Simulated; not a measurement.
Input and command of a calculation (plane waves; scalar-relativistic PAW potentials unless the input names others):

```yaml
crystal:
  lattice:
    - [3.3642996919, 0.841074923, 0.841074923]
    - [0.841074923, 3.3642996919, 0.841074923]
    - [0.841074923, 0.841074923, 3.3642996919]
  atoms:
    - { symbol: Ti, position: [0.0, 0.0, 0.0] }
    - { symbol: Al, position: [0.5, 0.5, 0.5] }
basis:
  ecutwfc: 420
kpoints:
  mp_grid: { grid: [0, 16, 16] }
hamiltonian:
  xc: pbesol
scf:
  occupations: { method: gaussian, width: 0.15 }
  max_iter: 100
output:
  forces: true
  eigenvalues: true
  stress: true
```

```bash
dft run input.yaml --threads 1 --pin off --max-ram 1228MiB --backend cpu --events-out ev --progress --plain --runs-dir out
```

Task: Will this input run?

Result: The program refuses it, because of a mesh with a zero (kpoints.mp_grid.grid: [16, 16, 16] → [0, 16, 16]). With the sound run's settings it is accepted.

Abridged log:
```
Error: invalid value for `kpoints.mp_grid.grid`: each dimension must be in 1..=255
```